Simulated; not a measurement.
This script for a single point of Ba₂N, space group R-3m with the DFT code, driven from Python holds a mistake.

Script `scf_ba2n.py`:
```python
"""Single point of Ba2N."""

from pathlib import Path

import dft as az
import numpy as np

ba2n = (
    az.Lattice.of((2.0145, 1.1631, 7.475), (-2.0145, 1.1631, 7.475), (0.0, -2.3261, 7.475))
    .atom("Ba", (0.2665, 0.2665, 0.2665))
    .atom("Ba", (0.7335, 0.7335, 0.7335))
    .atom("N", (0.0, 0.0, 0.0))
)

# functional, basis and sampling
job = (
    ba2n
    .functional("PBE")
    .occupations(az.OccupationsMethod.FERMI_DIRAC, width=0.1)
    .scf(tolerance=1e-08)
    .kpoints(7, 7, 7, center="gamma")
    .pseudopotentials("paw")
    .basis(470)
    .forces()
    .populations()
    .density()
    .potential()
    .electron_localization_function()
    .output_files(volumetric_format="npy")
    .xc_energy_on_converged_density(["rpbe", "revpbe", "pbesol"])
)
outcome = job.run(threads=1)
r = outcome.report

n_atoms = len(r["lattice"]["sites"])
print("F =", round(r["free_energy_ev"], 4), "eV for", n_atoms, "atoms")
print("E(sigma -> 0) =", round(r["energy_sigma0_ev"], 4), "eV, TS =", round(r["entropy_ts_ev"], 5), "eV")
print("closed by", r["closed_by"], "after", r["n_iterations"], "iterations")

# forces, one row an atom
print("forces (eV/A)")
for site, force in zip(outcome.lattice.sites, r["forces_ev_ang"]):
    print(f"  {site.symbol:2s} {force[0]:9.4f} {force[1]:9.4f} {force[2]:9.4f}")

files = Path(outcome.write_results("tables"))
print((files / "populations.tsv").read_text())

folder = Path(outcome.write_results("fields"))
for name in sorted(p.name for p in folder.glob("*.npy")):
    field = np.load(folder / name)
    print(f"{name:16s} {str(field.shape):16s} min {field.min():10.4f}  mean {field.mean():10.4f}  max {field.max():10.4f}")

terms = r["components"]
print({name: round(terms[name], 3) for name in ("e_kinetic", "e_hartree", "e_xc", "e_local", "e_nonlocal")})

for entry in r.get("xc_energy_on_converged_density", []):
    print(entry["functional"], {k: round(v, 3) for k, v in entry.items() if isinstance(v, float)})
```

```console
$ python scf_ba2n.py
Traceback (most recent call last):
  File "scf_ba2n.py", line 18, in <module>
    .functional("PBE")
     ^^^^^^^^^^
AttributeError: 'Crystal' object has no attribute 'functional'
$ echo $?
1
```

Why does it end like this?

The fault: settings are called on the crystal, without .calculation(). The change:

```diff
--- before
+++ after
@@ -16,3 +16,3 @@
 job = (
-    ba2n
+    ba2n.calculation()
     .functional("PBE")
```

With that change:

```console
$ python scf_ba2n.py
DeckWarning: 8 symmetry operations that the atoms keep within the bar at which the run's group was sought (crystal.symmetry.tolerance 1.0e-5, or twice it) were not taken beside the 4 unitary ones [...]
F = -12284.4375 eV for 3 atoms
E(sigma -> 0) = -12284.4084 eV, TS = 0.05813 eV
closed by deck_thresholds after 8 iterations
forces (eV/A)
  Ba    0.0000    0.0000    0.1293
  Ba    0.0000   -0.0000   -0.1293
  N     0.0000    0.0000    0.0000
# site	symbol	l	j	q
# orbitals = lowdin
# n_electrons = 25.000000
# spilling = 0.042309
0	Ba	0_5S	-	1.953767
0	Ba	0_6S	-	0.713737
0	Ba	1_5P	-	5.951483
1	Ba	0_5S	-	1.953767
1	Ba	0_6S	-	0.713737
1	Ba	1_5P	-	5.951483
2	N	0_2S	-	1.869406
2	N	1_2P	-	4.834891

elf.npy          (30, 60, 30)     min     0.0000  mean     0.3197  max     0.8970
rho.npy          (30, 60, 30)     min     0.0213  mean     0.2379  max     3.5282
v_es.npy         (30, 60, 30)     min   -68.5219  mean     3.6388  max    11.0704
v_tot.npy        (30, 60, 30)     min   -90.1412  mean    -4.7573  max     5.4500
{'e_kinetic': 465.105, 'e_hartree': 452.233, 'e_xc': -396.535, 'e_local': -1203.619, 'e_nonlocal': 160.417}
rpbe {'e_xc_with_core_ev': -10995.817}
revpbe {'e_xc_with_core_ev': -10989.866}
pbesol {'e_xc_with_core_ev': -10795.942}
```
(Warnings from the package without file and line, shortened.)

Reading the output:
- Absolute energies stand on the zero of these potentials, so only differences at equal settings mean something. A total without «per atom» is that of the cell as typed.
- The energy terms are those on the plane-wave grid, with the one-centre PAW part apart; the terms shown are only some of the summands, so they needn't add up to F.
- For a metal this k-point mesh is coarse: on a finer one energies can move by several to tens of meV an atom and pressures by half a GPa or more, differences at one mesh by less.
- The fields are valence quantities on the plane-wave grid; their values near the nuclei depend on the potentials.
- The starting cell is as deposited in a crystallographic database; the results hold for this polymorph, which needn't be the stable one.
- Cost: about 11 core-seconds.

(Lines on the test bed's own set-up are left out of the output.)
